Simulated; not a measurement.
Input and command of a calculation (plane waves; scalar-relativistic PAW potentials unless the input names others):

```yaml
crystal:
  lattice:
    - [2.0042694188, -3.4714964655, 0.0]
    - [2.0042694188, -1.1571654885, -6.5443087553]
    - [12.6938399373, 0.3855675407, -4.3630906472]
  atoms:
    - { symbol: Al, position: [0.1803164898, -0.1520275978, 0.2290572375] }
    - { symbol: Al, position: [0.2914164898, -0.3742609312, 0.5623905708] }
    - { symbol: Al, position: [0.4025164898, -0.5964942645, 0.8957239042] }
    - { symbol: Ga, position: [0.6251690513, 0.4579216246, 0.0625113405] }
    - { symbol: Ga, position: [-0.2637309487, 0.2356882912, 0.3958446739] }
    - { symbol: Ga, position: [-0.1526309487, 0.0134549579, 0.7291780072] }
    - { symbol: As, position: [-0.4583413592, -1.1929e-05, 0.9374669669] }
    - { symbol: As, position: [0.3194586408, 0.4444547376, 0.2708003002] }
    - { symbol: As, position: [0.4305586408, 0.2222214043, 0.6041336336] }
    - { symbol: As, position: [0.7640124891, 0.0552702402, 0.1041647884] }
    - { symbol: As, position: [-0.1248875109, -0.1669630931, 0.4374981217] }
    - { symbol: As, position: [-0.0137875109, -0.3891964265, 0.770831455] }
basis:
  ecutwfc: 420
kpoints:
  mp_grid: { grid: [1, 1, 1] }
hamiltonian:
  xc: pbesol
scf:
  occupations: { method: gaussian, width: 0.05 }
  max_iter: 60
output:
  forces: true
  eigenvalues: true
  stress: true
```

```bash
dft run input.yaml --threads 2 --pin off --max-ram 5120MiB --backend cpu --events-out ev --progress --plain --runs-dir out
```

Abridged log:
```
Pseudopotentials: kind: paw
Pseudopotential: Al, paw, valence charge 3, recommended cutoff 420 eV (normal)
Pseudopotential: Ga, paw, valence charge 13, recommended cutoff 420 eV (normal)
Pseudopotential: As, paw, valence charge 15, recommended cutoff 420 eV (normal)
Functional definition: PBEsol
Crystal: 12 atoms, lattice volume = 273.205 Å³
Basis set: ecut = 420 eV, 5341 PW (Γ), exchange–correlation on 54×96×180 points (8 copies of the dense FFT grid, shifted against one another)
Bands: 83, of which v1, the nominal top of the filled ones, is band 69 counted from 1 (68 counted from 0)
Symmetry: 1 space group operations
Space group: P1 (ITA 1), of the structure as read, at distance tolerance 6.5e-5 Å
k-points: 1
Initial density: superposition of atomic densities (neutral atoms: chi_scale 0, normalization atom), corrected by the library's trained network
Initial wavefunctions: pseudopotential atomic-orbital guess
Functional: x = pbesol(κ = 0.804, μ = 0.12345679), c = pbesol(β = 0.046)
SCF iter   1: F=—  HF=-41669.534430 eV  |F-HF|=—  |Δ(HF+E_count)|=         —  Δρ=2.10e-2  dr2=3.22e0  ethr=1.77e-3  ⟨swp⟩=6.0  Hψ=315  notcnv=0
SCF iter   2: F=—  HF=-41669.320573 eV  |F-HF|=—  |Δ(HF+E_count)|=   2.14e-1  Δρ=2.50e-2  dr2=4.60e0  ethr=1.77e-3  ⟨swp⟩=3.0  Hψ=121  notcnv=0  defer=4
SCF iter   3: F=—  HF=-41669.028555 eV  |F-HF|=—  |Δ(HF+E_count)|=   2.92e-1  Δρ=6.27e-3  dr2=1.50e-1  ethr=1.77e-3  ⟨swp⟩=2.0  Hψ=88  notcnv=0  defer=4
SCF iter   4: F=—  HF=-41669.049701 eV  |F-HF|=—  |Δ(HF+E_count)|=   2.11e-2  Δρ=1.05e-2  dr2=7.72e-1  ethr=1.09e-4  ⟨swp⟩=2.0  Hψ=121  notcnv=0  defer=1
automatic band count: iteration 4 solves 80 bands in place of 83: the levels show a gap, and the empty bands left out lie too high to hold charge; the band table lists the bands solved (type scf.n_extra_bands for more)
SCF iter   5: F=—  HF=-41669.031232 eV  |F-HF|=—  |Δ(HF+E_count)|=   1.85e-2  Δρ=3.64e-3  dr2=8.14e-2  ethr=1.09e-4  ⟨swp⟩=4.0  Hψ=147  notcnv=0  defer=4
automatic band count: iteration 5 solves 83 bands in place of 80: the levels no longer show a gap clear of their residuals, so the SCF keeps every band
SCF iter   6: F=—  HF=-41669.027729 eV  |F-HF|=—  |Δ(HF+E_count)|=   3.50e-3  Δρ=1.31e-3  dr2=1.29e-2  ethr=5.90e-5  ⟨swp⟩=1.0  Hψ=96  notcnv=0  defer=4
SCF iter   7: F=—  HF=-41669.027691 eV  |F-HF|=—  |Δ(HF+E_count)|=   3.85e-5  Δρ=1.70e-3  dr2=2.60e-2  ethr=9.38e-6  ⟨swp⟩=1.0  Hψ=79  notcnv=0  defer=4
SCF iter   8: F=—  HF=-41669.026380 eV  |F-HF|=—  |Δ(HF+E_count)|=   1.31e-3  Δρ=8.74e-4  dr2=5.96e-3  ethr=9.38e-6  ⟨swp⟩=2.0  Hψ=80  notcnv=0  defer=4
   ...
SCF iter  18: F=—  HF=-41669.025414 eV  |F-HF|=—  |Δ(HF+E_count)|=   3.33e-7  Δρ=1.88e-5  dr2=3.73e-6  ethr=4.97e-9  ⟨swp⟩=1.0  Hψ=79  notcnv=0  defer=4
SCF iter  19: F=—  HF=-41669.025414 eV  |F-HF|=—  |Δ(HF+E_count)|=   3.45e-7  Δρ=1.64e-5  dr2=2.20e-6  ethr=2.70e-9  ⟨swp⟩=2.0  Hψ=81  notcnv=0  defer=4
SCF iter  20: F=—  HF=-41669.025414 eV  |F-HF|=—  |Δ(HF+E_count)|=   1.52e-7  Δρ=2.60e-5  dr2=2.93e-6  ethr=1.59e-9  ⟨swp⟩=2.0  Hψ=81  notcnv=0  defer=4
SCF iter  21: F=—  HF=-41669.025413 eV  |F-HF|=—  |Δ(HF+E_count)|=   4.16e-7  Δρ=9.71e-6  dr2=6.81e-7  ethr=1.59e-9  ⟨swp⟩=2.0  Hψ=81  notcnv=0  defer=4
SCF iter  22: F=—  HF=-41669.025413 eV  |F-HF|=—  |Δ(HF+E_count)|=   2.08e-8  Δρ=6.03e-6  dr2=2.52e-7  ethr=4.93e-10  ⟨swp⟩=2.0  Hψ=84  notcnv=0  defer=4
SCF iter  23: F=—  HF=-41669.025413 eV  |F-HF|=—  |Δ(HF+E_count)|=   4.68e-8  Δρ=5.33e-6  dr2=2.12e-7  ethr=1.82e-10  ⟨swp⟩=2.0  Hψ=82  notcnv=0  defer=4
SCF iter  24: F=—  HF=-41669.025413 eV  |F-HF|=—  |Δ(HF+E_count)|=   3.79e-9  Δρ=3.98e-6  dr2=1.13e-7  ethr=1.54e-10  ⟨swp⟩=2.0  Hψ=118  notcnv=0  defer=4
SCF iter  25: F=-41669.025413 eV  HF=-41669.025413 eV  |F-HF|=4.30e-8  |Δ(HF+E_count)|=   1.80e-8  Δρ=2.48e-6  dr2=4.95e-8  ethr=7.25e-11  ⟨swp⟩=11.0  Hψ=382  notcnv=0
SCF 1 converged in 25 iterations: F = -41669.025413 eV  dr2 = 4.95e-8
SCF converged after 25 iterations
Free energy (F): -41669.025413 eV
Harris-Foulkes:  -41669.025413 eV  (|F-HF|=4.30e-8)
Internal energy: -41668.976756 eV  (E = F + TS)
E sigma→0 (E₀):  -41669.001084 eV
Entropy (-TS):   -0.048658 eV (-4.055 meV/atom)
Fermi energy:    7.790559 eV
--- Forces (eV/Å), atoms counted from 1 ---
  atom   1  Al     0.22255211     0.12910743     0.72630016
  atom   2  Al    -0.20990301    -0.12083258     0.57439517
  atom   3  Al    -0.37482478    -0.21592113     0.03895487
  atom   4  Ga     0.69105429     0.39905527    -0.15895493
  atom   5  Ga     0.03002454     0.01738043     0.79919873
  atom   6  Ga    -0.21000667    -0.12066901     0.60962306
  atom   7  As     0.97656980     0.56524742    -1.53663680
  atom   8  As    -0.33872752    -0.19510481    -0.65617288
  atom   9  As    -0.18321915    -0.10565016    -1.10742674
  atom  10  As    -0.99703392    -0.57868959     0.92108720
  atom  11  As     0.42681122     0.24576959    -0.15320387
  atom  12  As    -0.03331465    -0.01969315    -0.05714495
--- Stress (GPa, compression-positive) ---
       13.951856      -5.682944       2.993637
       -5.682870      20.502524       1.732221
        2.993645       1.732229      -5.242691
  P = ⅓ Tr σ = 9.7372 GPa (97.372 kbar)
```

**Question.** Find the fault.

**Answer.** The fault is one k-point for a small cell (kpoints.mp_grid.grid: [7, 4, 3] → [1, 1, 1], the first being the value of the sound run). Setting it back cures it. The run converged all the same, with an energy at zero smearing 1.1 eV/atom above the reference's, pressure 9.74 GPa, largest force 1.906 eV/Å, gap on the mesh 0.04 eV, so convergence alone doesn't show that an input is right. A reference run from the same start on usual settings converged with pressure 0.19 GPa, largest force 0.883 eV/Å, no gap on the mesh.

The run took 1.8 s on 2 threads of Intel(R) Xeon(R) 6975P-C (Granite Rapids) (shared host), peak memory 0.47 GiB.